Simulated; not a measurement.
Input file:

```yaml
crystal:
  lattice:
    - [3.1957620359, -2.6356613056, 0.0]
    - [3.1957620359, 2.6356613056, 0.0]
    - [0.0, 0.0, 5.3412042165]
  atoms:
    - { symbol: H, position: [0.9489853645, 0.0510146355, 0.8125424411] }
    - { symbol: H, position: [0.0510146355, 0.9489853645, 0.3125424411] }
    - { symbol: Br, position: [0.7523415954, 0.2476584046, 0.0084575589] }
    - { symbol: Br, position: [0.2476584046, 0.7523415954, 0.5084575589] }
basis:
  ecutwfc: 420
kpoints:
  mp_grid: { grid: [6, 6, 4] }
  band_path:
    path:
      - [[0.0, 0.0, 0.0], [0.5, 0.5, 0.0], [0.57995246, 0.42004754, 0.0]]
      - [[0.42004754, -0.42004754, 0.0], [0.0, 0.0, 0.0], [0.0, 0.0, -0.5], [0.42004754, -0.42004754, -0.5]]
      - [[0.57995246, 0.42004754, -0.5], [0.5, 0.5, -0.5], [0.5, 0.5, 0.0]]
      - [[0.0, 0.0, 0.0], [0.5, 0.0, 0.0], [0.5, 0.0, -0.5], [0.0, 0.0, -0.5], [0.5, 0.5, -0.5]]
    npoints: 10
hamiltonian:
  xc: pbe
  dispersion: d3bj
scf:
  occupations: { method: gaussian, width: 0.02 }
output:
  forces: true
  stress: true
  eigenvalues: true
  populations: true
  dos: { projected: true, de: 0.02 }
  bader: false
  write_density: true
  write_potential: true
  elf: true
  volumetric_format: npy
magnetization:
  noncollinear: true
  spin_orbit: true
```

Launched with
```bash
dft run input.yaml --threads 1 --pin off --max-ram 2560MiB --backend cpu --events-out ev --progress --plain --runs-dir out
```

Method: DFT PBE+D3(BJ), spin-orbit coupling, plane waves, PAW.

Part of what the program printed, abridged (iterations and final results):

```
SCF iter   1: F=—  HF=-5600.376890 eV  |F-HF|=—  |Δ(HF+E_count)|=         —  Δρ=3.25e-2  dr2=6.85e-1  dr2_m=0.00e0 (ungated) ethr=3.10e-3  |M|=0.00e0 ∫|m|=0.00e0 μB  |m|>n=0.0e0 m-floor=0.0e0 τ_xc=0.0e0  β_m=0.30  ⟨swp⟩=8.9  Hψ=6128  notcnv=0
SCF iter   2: F=—  HF=-5600.261052 eV  |F-HF|=—  |Δ(HF+E_count)|=   1.16e-1  Δρ=2.08e-2  dr2=2.40e-1  dr2_m=0.00e0 (ungated) ethr=3.10e-3  |M|=0.00e0 ∫|m|=0.00e0 μB  |m|>n=0.0e0 m-floor=0.0e0 τ_xc=0.0e0  β_m=0.51  ⟨swp⟩=1.9  Hψ=1372  notcnv=0  defer=4
SCF iter   3: F=—  HF=-5600.226775 eV  |F-HF|=—  |Δ(HF+E_count)|=   3.43e-2  Δρ=3.15e-3  dr2=5.61e-3  dr2_m=0.00e0 (ungated) ethr=1.50e-3  |M|=0.00e0 ∫|m|=0.00e0 μB  |m|>n=0.0e0 m-floor=0.0e0 τ_xc=0.0e0  β_m=0.65  ⟨swp⟩=2.7  Hψ=1391  notcnv=0  defer=154
SCF iter   4: F=—  HF=-5600.227322 eV  |F-HF|=—  |Δ(HF+E_count)|=   5.46e-4  Δρ=6.26e-4  dr2=4.56e-4  dr2_m=0.00e0 (ungated) ethr=3.51e-5  |M|=0.00e0 ∫|m|=0.00e0 μB  |m|>n=0.0e0 m-floor=0.0e0 τ_xc=0.0e0  β_m=0.67  ⟨swp⟩=2.1  Hψ=1416  notcnv=0  defer=154
SCF iter   5: F=—  HF=-5600.227230 eV  |F-HF|=—  |Δ(HF+E_count)|=   9.20e-5  Δρ=1.48e-4  dr2=2.23e-5  dr2_m=0.00e0 (ungated) ethr=2.85e-6  |M|=0.00e0 ∫|m|=0.00e0 μB  |m|>n=0.0e0 m-floor=0.0e0 τ_xc=0.0e0  β_m=0.72  ⟨swp⟩=2.3  Hψ=1398  notcnv=0  defer=154
SCF iter   6: F=—  HF=-5600.227227 eV  |F-HF|=—  |Δ(HF+E_count)|=   3.36e-6  Δρ=2.27e-5  dr2=3.77e-7  dr2_m=0.00e0 (ungated) ethr=1.39e-7  |M|=0.00e0 ∫|m|=0.00e0 μB  |m|>n=0.0e0 m-floor=0.0e0 τ_xc=0.0e0  β_m=0.76  ⟨swp⟩=2.0  Hψ=1424  notcnv=0  defer=154
SCF iter   7: F=-5600.227227 eV  HF=-5600.227227 eV  |F-HF|=2.57e-8  |Δ(HF+E_count)|=   1.14e-7  Δρ=6.19e-6  dr2=5.15e-8  dr2_m=0.00e0 (ungated) ethr=6.25e-10  |M|=0.00e0 ∫|m|=0.00e0 μB  |m|>n=0.0e0 m-floor=0.0e0 τ_xc=0.0e0  ⟨swp⟩=16.7  Hψ=8612  notcnv=0
SCF 1 converged in 7 iterations: F = -5600.227227 eV  dr2 = 5.15e-8
SCF converged after 7 iterations
Magnetization: |M| = 0.0000 μB, M = (+0.0000, +0.0000, +0.0000) μB
Absolute magnetization: 0.0000 μB (∫|m|)
  site 0: m = (+0.0000, +0.0000, +0.0000) μB, |m| = 0.0000 μB  (R = 0.61 Å)
  site 1: m = (+0.0000, +0.0000, +0.0000) μB, |m| = 0.0000 μB  (R = 0.61 Å)
  site 2: m = (+0.0000, +0.0000, +0.0000) μB, |m| = 0.0000 μB  (R = 0.61 Å)
  site 3: m = (+0.0000, +0.0000, +0.0000) μB, |m| = 0.0000 μB  (R = 0.61 Å)
Free energy (F): -5600.227227 eV
Harris-Foulkes:  -5600.227227 eV  (|F-HF|=2.57e-8)
Internal energy: -5600.227227 eV  (E = F + TS)
E sigma→0 (E₀):  -5600.227227 eV
Fermi energy:    2.039925 eV
--- Per-component energies (eV) ---
  E_band       = -84.615026
  E_kinetic    = 290.174459
  E_local      = -550.272779  (includes V_loc(G=0)·N_el)
  E_nonlocal   = 144.068795
  E_hartree    = 141.739026
  E_xc         = -544.727241
  E_vxc        = -227.426986  (∫ρ·V_xc dr)
  E_paw        = -4495.227525  (= ΣΔE_a)
  E_vpaw       = -24.634098  (= ΣTr[D̂ρ^β])
  E_aug_tail   = -0.002052  (compensation charges beyond the density's cutoff)
  E_ewald      = -585.537661
  E_disp       = -0.442248  (pairwise vdW)
  E_smearing   =  0.000000  (= −TS)
--- Forces (eV/Å), atoms counted from 1 ---
  atom   1  H      0.00000000    -0.00378452    -0.00381148
  atom   2  H      0.00000000     0.00378452    -0.00381148
  atom   3  Br     0.00000000     0.00582121     0.00384958
  atom   4  Br     0.00000000    -0.00582121     0.00384958
--- Stress (GPa, compression-positive) ---
        0.012228       0.000000       0.000000
        0.000000       0.016006       0.000000
        0.000000       0.000000       0.017093
  P = ⅓ Tr σ = 0.0151 GPa (0.151 kbar)
--- Band table (eV; the first three rows and the last of 39) ---
  k-point 0: bands = ["-14.5398", "-14.5398", "-13.7561", "-13.7561", "-5.1758", "-5.1758", "-4.3116", "-4.3116", "-1.0262", "-1.0262", "-0.8282", "-0.8282", "-0.6156", "-0.6156", "-0.2788", "-0.2788", "4.3586", "4.3586", "5.2943", "5.2943", "6.4470", "6.4470", "7.7958", "7.7958"]
  k-point 1: bands = ["-14.4357", "-14.4357", "-13.8831", "-13.8831", "-4.9823", "-4.9823", "-4.3433", "-4.3433", "-1.2328", "-1.2328", "-1.0414", "-1.0414", "-0.6750", "-0.6750", "-0.3680", "-0.3680", "5.2266", "5.2266", "5.7775", "5.7775", "6.9726", "6.9726", "8.0943", "8.0943"]
  k-point 2: bands = ["-14.1707", "-14.1707", "-14.1707", "-14.1707", "-4.5789", "-4.5789", "-4.5789", "-4.5789", "-1.3817", "-1.3817", "-1.3817", "-1.3817", "-0.5346", "-0.5346", "-0.5346", "-0.5346", "6.5518", "6.5518", "6.5518", "6.5518", "7.5196", "7.5196", "7.5196", "7.5196"]
  k-point 38: bands = ["-14.0123", "-14.0123", "-14.0123", "-14.0123", "-4.7334", "-4.7334", "-4.7334", "-4.7334", "-1.7567", "-1.7567", "-1.7567", "-1.7567", "-1.4401", "-1.4401", "-1.4401", "-1.4401", "6.2037", "6.2037", "6.2037", "6.2037", "8.4571", "8.4571", "8.4571", "8.4571"]
--- Löwdin populations: 4 sites ---
  site symbol q [e]
     0      H      0.8593
     1      H      0.8593
     2     Br      7.0801
     3     Br      7.0801
  spilling = 0.007574 (of n_electrons = 16.000000)
```

Self-consistency was reached.

It took 56 s on 1 thread of Arm Neoverse V1, on a shared host, peak memory 0.5 GiB.